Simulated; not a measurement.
HoGa2:

```
Ho Ga
1.0
     4.19500    0.00000    0.00000
    -2.09750    3.63298    0.00000
     0.00000    0.00000    4.03800
Ho Ga
1 2
Direct
  0.00000 0.00000 0.00000
  0.66667 0.33333 0.50000
  0.33333 0.66667 0.50000
```

Alike in all runs: program unnamed; functional PBEsol; potentials or basis built-in PAW; cutoff 420 eV (not typed: the program's choice for these potentials); k mesh 7 × 7 × 7; occupations fermi-dirac, width 0.05 eV.

The same cell was started in several ways:

```csv
start,free energy over the lowest (meV/atom),net moment (μB),site or absolute moments (μB),gap
"collinear spin, ferromagnetic start of up to 5.5 μB",0.0,3.64,Ho +3.60; Ga -0.00,none (metal or under the smearing width)
"collinear spin, random start of up to 1.95 μB",0.0,3.64,Ho +3.60; Ga -0.00,none (metal or under the smearing width)
no spin polarisation,791.4,-,-,none (metal or under the smearing width)
"collinear spin, ferromagnetic start of up to 4 μB",0.0,3.64,Ho +3.60; Ga -0.00,none (metal or under the smearing width)
```

Allowing spin polarisation gains 791 meV/atom. A still lower state may exist.

Caveats: without U or exact exchange the f levels are misplaced, which can close gaps and shift moments and volumes; the magnetic or orbital state may not be the lowest (some runs); spin-orbit coupling is left out, which moves the levels of the heavy elements (some runs).

Timing: 4 timed runs behind this (PBEsol single point; inputs of 3 atoms) needed 6.3 s to 1.7 min of wall time each, on 2 threads of Arm Neoverse V2. Launch command: `dft run input.yaml --threads 2 --pin off --max-ram 5632MiB --backend cpu --events-out ev --progress --plain --runs-dir out`. The hosts were shared, and the program was a development build.
